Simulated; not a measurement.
# ZrO2: Field gradients at the nuclei

The cell is an entry of the Crystallography Open Database (COD), its atoms then relaxed with PBE in this cell.

Space group P2_1/c (No. 14); a = 5.2130, b = 4.9670, c = 5.3180 Å, β = 100.16°.

| site | Wyckoff | site symmetry | x | y | z |
| --- | --- | --- | --- | --- | --- |
| Zr | 4e | 1 | 0.2721 | 0.0402 | 0.2113 |
| O5 | 4e | 1 | 0.0435 | 0.2845 | 0.3821 |
| O9 | 4e | 1 | 0.4574 | 0.7505 | 0.4764 |

One atom of each set is listed.

The numbers come from a DFT calculation (PBE, plane waves and PAW (field gradients read without the response of the frozen cores, which leaves them typically 4 to 6 % off), scalar-relativistic, 420 eV cutoff, Γ-centred 5×5×5 k-points, Fermi–Dirac smearing 0.02 eV).

V_zz is the principal component of the electric field gradient with the largest magnitude, η = (V_xx − V_yy)/V_zz and C_Q = eQV_zz/h.

⁹¹Zr: I = 5/2, Q = -176.0 mb; 17O: I = 5/2, Q = -25.58 mb. Quadrupole moments are those of Pyykkö's year-2017 table.

| site | atoms | first shell | V_zz (10²¹ V/m²) | η | C_Q (MHz) |
| --- | --- | --- | --- | --- | --- |
| Zr | 4 | 7 O at 2.02–2.24 Å | -4.20 | 0.42 | 17.9 |
| O5 | 4 | 3 Zr at 2.02–2.12 Å | -1.22 | 0.86 | 0.755 |
| O9 | 4 | 4 Zr at 2.12–2.24 Å | -1.56 | 0.75 | 0.963 |

At this cell the PBE pressure is 13 GPa (principal stresses up to 19 GPa in size), so with PBE the cell would grow if it were relaxed. The entry's cell may itself be off. Without spin–orbit coupling (the program notes it for Zr) the gradients can shift by some per cent, and by up to a factor of two, as the program warns.

The relaxation (8 steps) took 1.7 min of wall time (1.7 min of CPU time) and 0.63 GiB at its peak, on 1 thread of Intel Xeon Platinum 8259CL CPU @ 2.50GHz (Skylake/Cascade Lake) (x86_64; 8 cores open to the job, memory cap 3.0 GiB, no GPU), a shared host with a load of 0.4 a core.
